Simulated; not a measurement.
# ZrSiO4 (Zircon) (I4_1/amd): reference runs

Reference runs on ZrSiO4 (Zircon): the cell as given and a disturbed copy.

All numbers are computed with an electronic-structure code; they aren't measurements. Logs are shortened: lines on timing, memory, paths and dates and some standing lists are left out, and cuts for length are marked.

## 1. The crystal as given

It takes space group I4_1/amd (No. 141, tetragonal). Conventional cell: a = 6.607 Å, b = 6.607 Å, c = 5.982 Å, α = 90.00°, β = 90.00°, γ = 90.00°. Around Zr (site symmetry -4m2) lie 8 O at 2.13 to 2.27 Å. Si (site symmetry -4m2) is surrounded by 4 O at 1.62 Å. Around O (site symmetry m) lie 1 Si at 1.62 Å.

## 2. Single point, PBE

input.yaml

```yaml
crystal:
  lattice:
    - [-3.3035, 3.3035, 2.991]
    - [3.3035, -3.3035, 2.991]
    - [3.3035, 3.3035, -2.991]
  atoms:
    - { symbol: Zr, position: [0.0, 0.0, 0.0] }
    - { symbol: Zr, position: [0.75, 0.25, 0.5] }
    - { symbol: Si, position: [0.5, 0.5, 0.0] }
    - { symbol: Si, position: [0.25, 0.75, 0.5] }
    - { symbol: O, position: [0.6797, 0.4958, 0.8161] }
    - { symbol: O, position: [0.2458, 0.9297, 0.3161] }
    - { symbol: O, position: [0.6797, 0.8636, 0.1839] }
    - { symbol: O, position: [0.6136, 0.9297, 0.6839] }
    - { symbol: O, position: [0.0703, 0.3864, 0.3161] }
    - { symbol: O, position: [0.5042, 0.3203, 0.1839] }
    - { symbol: O, position: [0.0703, 0.7542, 0.6839] }
    - { symbol: O, position: [0.1364, 0.3203, 0.8161] }
kpoints:
  mp_grid: { grid: [6, 6, 6] }
scf:
  occupations: { method: fermi_dirac, width: 0.05 }
hamiltonian:
  xc: pbe
  pseudopotentials: { kind: all_electron, lapw: { basis_error: 0.001 } }
output:
  forces: true
  stress: true
  eigenvalues: true
  populations: true
```

Potentials or basis: all-electron LAPW, scalar-relativistic.

Run with:

```console
> dft run input.yaml --threads 8 --pin off --max-ram 24576MiB --backend cpu --events-out ev --progress --plain --runs-dir out
```

The program printed:

```text
Warning: RAYON_NUM_THREADS=8 ignored (pool sized by the plan → 8); use --threads N
Zr: projections on atomic orbitals take those of the free atom 1s2 2s2 2p6 3s2 3p6 3d10 4s2 4p6 4d2 5s2, of charge +0.00 (hamiltonian.pseudopotentials.projection_atoms)
Si: projections on atomic orbitals take those of the free atom 1s2 2s2 2p6 3s2 3p2, of charge +0.00 (hamiltonian.pseudopotentials.projection_atoms)
O: projections on atomic orbitals take those of the free atom 1s2 2s2 2p4, of charge +0.00 (hamiltonian.pseudopotentials.projection_atoms)
LAPW: plane waves up to 11.982 Å⁻¹, error target 1.0e-3 eV per atom; small_component_spin mean_spin; O in spheres of 0.783 Å, 8 of its electrons in bands, Dirac shells []; Si in spheres of 0.839 Å, 12 of its electrons in bands, Dirac shells []; Zr in spheres of 0.921 Å, 30 of its electrons in bands, Dirac shells [] (how accurate: hamiltonian.pseudopotentials.lapw.basis_error, Limitations)
Engine: dft, x86_64-unknown-linux-gnu
Pseudopotentials: kind: all_electron
Pseudopotential: Zr, LAPW, valence charge 30, lapw/all_electron/scalar/gaussian/Zr, Koelling and Harmon's equation, gaussian nucleus
Pseudopotential: Si, LAPW, valence charge 12, lapw/all_electron/scalar/gaussian/Si, Koelling and Harmon's equation, gaussian nucleus
Pseudopotential: O, LAPW, valence charge 8, lapw/all_electron/scalar/gaussian/O, Koelling and Harmon's equation, gaussian nucleus
Functional definition: PBE
  parameter kappa = 0.804
  parameter beta = 0.06672455060314922
  exchange = pbe_x(kappa = kappa, mu = beta*pi^2/3)
  correlation = pbe_c(beta = beta)
Crystal: 12 atoms, lattice volume = 130.564 Å³
[... 55 lines left out ...]
--- Stress (GPa, compression-positive) ---
        6.528563      -0.000000       0.000000
       -0.000000       6.528563       0.000000
        0.000000       0.000000       6.904737
  P = ⅓ Tr σ = 6.6540 GPa (66.540 kbar)
--- Band table (eV; the first three rows and the last of 30) ---
  k-point 0: bands = ["-494.5638", "-494.5638", "-494.5638", "-494.5638", "-494.5638", "-494.5638", "-494.5638", "-494.5638", "-388.6094", "-388.6094", "-301.4907", "-301.4907", "-301.4894", "-301.4894", "-301.4894", "-301.4894", "-158.6646", "-158.6646", "-158.6613", "-158.6613", "-158.6613", "-158.6613", "-158.6612", "-158.6612", "-158.6556", "-158.6556", "-123.0232", "-123.0232", "-79.0843", "-79.0843", "-79.0842", "-79.0842", "-79.0656", "-79.0656", "-38.4305", "-38.4019", "-16.7156", "-16.7156", "-16.5917", "-16.5444", "-16.4282", "-16.4282", "-9.8603", "-8.9815", "-8.0915", "-7.8948", "-7.5329", "-7.5329", "-7.3456", "-7.3456", "1.7610", "3.3339", "3.4130", "3.9128", "3.9128", "4.5774", "5.0751", "5.1088", "6.0510", "6.0837", "6.0837", "6.2007", "6.7344", "6.7344", "7.5704", "7.5704", "8.3080", "8.3080", "8.3535", "8.4861", "8.5907", "8.6028", "8.6028", "9.1466", "14.1186", "14.4863", "14.5752", "14.5752", "15.4137", "15.6073", "15.6938", "15.8652", "15.8652", "16.3250", "17.5217", "18.7323", "18.7323", "19.4023", "20.1069"]
  k-point 1: bands = ["-494.5638", "-494.5638", "-494.5638", "-494.5638", "-494.5638", "-494.5638", "-494.5638", "-494.5638", "-388.6094", "-388.6094", "-301.4907", "-301.4907", "-301.4894", "-301.4894", "-301.4894", "-301.4894", "-158.6646", "-158.6646", "-158.6613", "-158.6613", "-158.6613", "-158.6613", "-158.6612", "-158.6612", "-158.6556", "-158.6556", "-123.0232", "-123.0232", "-79.0843", "-79.0843", "-79.0842", "-79.0842", "-79.0656", "-79.0656", "-38.4285", "-38.4038", "-16.7259", "-16.6991", "-16.5807", "-16.5588", "-16.4509", "-16.4140", "-9.7599", "-8.9811", "-8.0433", "-7.8767", "-7.5898", "-7.5640", "-7.4468", "-7.3971", "1.9675", "3.4658", "3.5845", "3.8849", "3.9003", "4.8275", "5.2176", "5.3037", "5.4751", "5.6988", "6.2271", "6.5345", "6.6192", "6.6204", "7.5361", "7.6480", "8.2409", "8.2505", "8.2964", "8.3402", "8.3756", "8.4522", "8.5987", "9.0304", "14.0483", "14.3145", "14.5621", "14.5698", "15.5252", "15.6361", "15.6962", "16.0005", "16.0218", "16.7231", "17.7281", "18.7900", "18.8098", "18.9620", "20.3648"]
  k-point 2: bands = ["-494.5638", "-494.5638", "-494.5638", "-494.5638", "-494.5638", "-494.5638", "-494.5638", "-494.5638", "-388.6094", "-388.6094", "-301.4907", "-301.4907", "-301.4894", "-301.4894", "-301.4894", "-301.4894", "-158.6646", "-158.6646", "-158.6613", "-158.6613", "-158.6613", "-158.6613", "-158.6612", "-158.6612", "-158.6556", "-158.6556", "-123.0232", "-123.0232", "-79.0843", "-79.0843", "-79.0842", "-79.0842", "-79.0656", "-79.0656", "-38.4233", "-38.4090", "-16.7275", "-16.6525", "-16.6455", "-16.5099", "-16.4955", "-16.4099", "-9.4985", "-9.0206", "-7.9104", "-7.8233", "-7.7115", "-7.6589", "-7.6430", "-7.5366", "2.5106", "3.5792", "3.9931", "4.0223", "4.0488", "4.9122", "5.0775", "5.1625", "5.5601", "5.6729", "6.0136", "6.2410", "6.6527", "6.9752", "7.1606", "7.7535", "7.8666", "7.8803", "8.0737", "8.2306", "8.2616", "8.3491", "8.5273", "8.7578", "13.9568", "14.0467", "14.6384", "14.6634", "15.2772", "15.3075", "16.0669", "16.2489", "16.9326", "17.2829", "17.9297", "18.6701", "18.8336", "19.0623", "20.9539"]
  k-point 29: bands = ["-494.5638", "-494.5638", "-494.5638", "-494.5638", "-494.5638", "-494.5638", "-494.5638", "-494.5638", "-388.6094", "-388.6094", "-301.4907", "-301.4907", "-301.4894", "-301.4894", "-301.4894", "-301.4894", "-158.6646", "-158.6646", "-158.6613", "-158.6613", "-158.6613", "-158.6613", "-158.6612", "-158.6612", "-158.6556", "-158.6556", "-123.0232", "-123.0232", "-79.0843", "-79.0843", "-79.0842", "-79.0842", "-79.0656", "-79.0656", "-38.4161", "-38.4161", "-16.7372", "-16.7372", "-16.5710", "-16.5710", "-16.4108", "-16.4108", "-9.3875", "-9.3875", "-8.0450", "-8.0450", "-7.4485", "-7.4485", "-7.4401", "-7.4401", "2.3314", "2.3314", "4.2003", "4.2003", "4.3914", "4.3914", "5.5255", "5.5255", "6.0771", "6.0771", "6.2947", "6.2947", "7.2801", "7.2801", "7.3626", "7.3626", "7.6138", "7.6138", "7.7961", "7.7961", "8.0333", "8.0333", "8.3864", "8.3864", "14.6361", "14.6361", "15.0054", "15.0054", "15.0772", "15.0772", "15.8404", "15.8404", "16.6993", "16.6993", "18.6607", "18.6607", "19.1563", "19.1563", "20.8147"]
--- Löwdin populations: 12 sites ---
  site symbol       q [e]
     0     Zr     38.4344
     1     Zr     38.4344
     2     Si     12.3287
     3     Si     12.3287
     4      O      8.7321
     5      O      8.7321
     6      O      8.7321
     7      O      8.7321
     8      O      8.7321
     9      O      8.7321
    10      O      8.7321
    11      O      8.7321
  spilling = 0.003586 (of n_electrons = 172.000000)
```

populations.tsv:

```text
# site	symbol	l	j	q
# orbitals = lowdin
# n_electrons = 172.000000
# spilling = 0.003586
# projection_atom_Zr: 1s2 2s2 2p6 3s2 3p6 3d10 4s2 4p6 4d2 5s2
# projection_atom_Si: 1s2 2s2 2p6 3s2 3p2
# projection_atom_O: 1s2 2s2 2p4
0	Zr	0_1S	-	1.999998
0	Zr	0_2S	-	1.999900
0	Zr	0_3S	-	1.998163
0	Zr	0_4S	-	1.959270
0	Zr	0_5S	-	0.377404
0	Zr	1_2P	-	6.000000
0	Zr	1_3P	-	5.999902
0	Zr	1_4P	-	5.984886
0	Zr	2_3D	-	9.999957
0	Zr	2_4D	-	2.114878
1	Zr	0_1S	-	1.999998
1	Zr	0_2S	-	1.999900
1	Zr	0_3S	-	1.998163
1	Zr	0_4S	-	1.959270
1	Zr	0_5S	-	0.377404
1	Zr	1_2P	-	6.000000
1	Zr	1_3P	-	5.999902
1	Zr	1_4P	-	5.984886
1	Zr	2_3D	-	9.999957
1	Zr	2_4D	-	2.114878
2	Si	0_1S	-	1.999820
2	Si	0_2S	-	1.983996
2	Si	0_3S	-	0.694959
2	Si	1_2P	-	5.993975
2	Si	1_3P	-	1.655924
3	Si	0_1S	-	1.999820
3	Si	0_2S	-	1.983996
3	Si	0_3S	-	0.694959
3	Si	1_2P	-	5.993975
3	Si	1_3P	-	1.655924
4	O	0_1S	-	1.996939
4	O	0_2S	-	1.660607
4	O	1_2P	-	5.074603
5	O	0_1S	-	1.996939
5	O	0_2S	-	1.660607
5	O	1_2P	-	5.074603
6	O	0_1S	-	1.996939
6	O	0_2S	-	1.660607
6	O	1_2P	-	5.074603
7	O	0_1S	-	1.996939
7	O	0_2S	-	1.660607
7	O	1_2P	-	5.074603
8	O	0_1S	-	1.996939
8	O	0_2S	-	1.660607
8	O	1_2P	-	5.074603
9	O	0_1S	-	1.996939
9	O	0_2S	-	1.660607
9	O	1_2P	-	5.074603
10	O	0_1S	-	1.996939
10	O	0_2S	-	1.660607
10	O	1_2P	-	5.074603
11	O	0_1S	-	1.996939
11	O	0_2S	-	1.660607
11	O	1_2P	-	5.074603
```

It took 73 s on 8 threads of Intel Xeon at 2.50GHz (Skylake/Cascade Lake), shared host; peak memory 2.2 GiB.

What came out:

```yaml
Free_energy: -228043.3876 eV
Pressure: 6.7 GPa
Largest_force: 0.325 eV/Å
Band_gap_on_the_k_mesh: 4.74 eV, indirect (least direct gap 4.97 eV)
Loewdin_charges: Zr +1.57; Si +1.67; O -0.73 e
```

Forces in eV/Å, atoms in the order of the input:
```
Zr   0.000  0.000  0.000
Zr   0.000  0.000  0.000
Si   0.000  0.000  0.000
Si   0.000  0.000  0.000
O   -0.278  0.000  0.168
O    0.000 -0.278  0.168
O    0.278  0.000  0.168
O    0.000  0.278  0.168
O   -0.278  0.000 -0.168
O    0.000  0.278 -0.168
O    0.278  0.000 -0.168
O    0.000 -0.278 -0.168
```

Levels at points of the mesh, in eV from the valence-band top:
```tsv
k point	band 71	band 72	band 73	band 74	band 75	band 76	band 77	band 78
(0.00, 0.00, 0.00)	-0.56	-0.54	-0.54	0.00	4.97	5.34	5.43	5.43
(0.00, 0.00, -0.50)	-0.93	-0.93	-0.61	-0.61	4.78	4.78	5.77	5.77
(0.00, -0.50, 0.00)	-0.96	-0.83	-0.26	-0.17	4.92	5.15	5.83	5.91
(-0.50, -0.50, -0.50)	-1.11	-1.11	-0.76	-0.76	5.49	5.49	5.86	5.86
```

Caveat: the atomic charges don't sum to the cell's charge.

(Continued in part 2 of 2.)
